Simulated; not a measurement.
SnS2 (Berndtite-2T):

```
CELL_PARAMETERS angstrom
3.63900 0.00000 0.00000
-1.81950 3.15147 0.00000
0.00000 0.00000 5.86800
ATOMIC_POSITIONS crystal
Sn 0.00000 0.00000 0.00000
S 0.66667 0.33333 0.75000
S 0.33333 0.66667 0.25000
```

| Property | Result |
| --- | --- |
| Program | unnamed code |
| Task | relaxation of cell and atoms |
| Functional | RPBE |
| Dispersion | D4 |
| Potentials or basis | built-in PAW |
| Cutoff | 420 eV (not typed: the program's choice for these potentials) |
| k mesh | 8 × 8 × 5 |
| Occupations | fermi-dirac, width 0.05 eV |
| Spin | no spin polarisation |

At the start: volume 22.43 Å³/atom.

Q: Where does the relaxation end?

A: It ends after 6 steps and the volume is 21.71 Å³/atom (-3.2 %); space group P-3m1 (No. 164, to 0.05 Å).

Step by step:
```csv
step,energy change (eV),largest force (eV/Å),volume (Å³)
1,0.0000,0.2713,67.30
2,-0.0116,0.0170,66.57
3,-0.0158,0.0379,65.41
4,-0.0165,0.0170,65.04
5,-0.0165,0.0006,65.13
6,-0.0159,0.0008,65.13
```

Final structure:
```xyz
3
Lattice="3.6533 0.0000 0.0000 -1.8267 3.1639 0.0000 0.0000 0.0000 5.6348" Properties=species:S:1:pos:R:3 pbc="T T T"
Sn    0.0000    0.0000    0.0000
S     1.8267    1.0546    4.1554
S     0.0000    2.1093    1.4793
```

Caveat: the plane-wave basis is chosen anew once the cell has moved, so the energies of steps on either side of that aren't comparable; the PAW data sets come from PBE, with cores solved anew for the run's functional, which leaves a small shift of forces and pressure.

Run time: the RPBE+D4 cell relaxation behind this (3 atoms in its input) took 19 s (wall time) on 2 threads of Intel Xeon at 2.5 GHz (Skylake/Cascade Lake), with a peak memory of 0.4 GiB. Launch command: `dft run input.yaml --threads 2 --pin off --max-ram 5632MiB --backend cpu --events-out ev --progress --plain --runs-dir out`. The host was shared, so the time is rough. The program was a development build.
